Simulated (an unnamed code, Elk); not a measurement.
Files that Elk wrote for Na, in atomic units. Computed with DFT, PBE, all-electron APW+lo, Dirac cores, scalar-relativistic bands in Elk 11.2.3 with local patches.

```xyz
1
Lattice="-2.1175 2.1175 2.1175 2.1175 -2.1175 2.1175 2.1175 2.1175 -2.1175" Properties=species:S:1:pos:R:3 pbc="T T T"
Na    0.0000    0.0000    0.0000
```

The cell is a measured one (Crystallography Open Database entry 9011002); the temperature and pressure of the measurement aren't taken into account, and nothing was relaxed.

Numerical set-up: a Γ-centred 11×11×11 k mesh, Fermi–Dirac smearing of 0.0544 eV, R·Kmax = 8 on the mean sphere radius, lmax = 10, no spin polarisation; local orbitals for empty d or f shells were added to the species files; the unnamed code's LAPW agrees with Elk's plain run of this crystal in finding no gap (where the two part, Elk's levels and gaps are left out).

EVALCORE.OUT

```
Species :    1 (Na), atom :    1
 n =  1, l =  0, k =  1 :   -37.83666336
```

LINENGY.OUT

```
Species : 1 (Na), atom : 1
 APW functions :
  l = 0, energy derivative = 0 :   0.1500000000    
  l = 1, energy derivative = 0 :   0.1500000000    
  l = 2, energy derivative = 0 :   0.1500000000    
  l = 3, energy derivative = 0 :   0.1500000000    
  l = 4, energy derivative = 0 :   0.1500000000    
  l = 5, energy derivative = 0 :   0.1500000000    
  l = 6, energy derivative = 0 :   0.1500000000    
  l = 7, energy derivative = 0 :   0.1500000000    
  l = 8, energy derivative = 0 :   0.1500000000    
  l = 9, energy derivative = 0 :   0.1500000000    
  l = 10, energy derivative = 0 :   0.1500000000    
 local-orbital functions :
  l.o. = 1, l = 0, energy derivative = 0 :   0.1500000000    
  l.o. = 1, l = 0, energy derivative = 1 :   0.1500000000    
  l.o. = 2, l = 1, energy derivative = 0 :   0.1500000000    
  l.o. = 2, l = 1, energy derivative = 1 :   0.1500000000    
  l.o. = 3, l = 0, energy derivative = 0 :   0.1500000000    
  l.o. = 3, l = 0, energy derivative = 0 :   -1.936551027    
  l.o. = 4, l = 1, energy derivative = 0 :   0.1500000000    
  l.o. = 4, l = 1, energy derivative = 0 :  -0.9022764969    
  l.o. = 5, l = 2, energy derivative = 0 :   0.3000000000    
  l.o. = 5, l = 2, energy derivative = 1 :   0.3000000000    
  l.o. = 6, l = 1, energy derivative = 0 :   0.1500000000    
  l.o. = 6, l = 1, energy derivative = 1 :   0.1500000000    
  l.o. = 6, l = 1, energy derivative = 2 :   0.1500000000    
  l.o. = 7, l = 2, energy derivative = 0 :   0.3000000000    
  l.o. = 7, l = 2, energy derivative = 1 :   0.3000000000    
  l.o. = 7, l = 2, energy derivative = 2 :   0.3000000000
```

Problem. The reference level, the Fermi level, lies at 0.01244 Ha. How far below it, in eV, is the 1s level of the first atom?

Solution. 1029.9 eV.

Wall time: unnamed code, 2.3 s on one thread of Arm Neoverse V2. Time covers all that its run computed. The hosts were shared, so times are rough. The unnamed code was a development build.
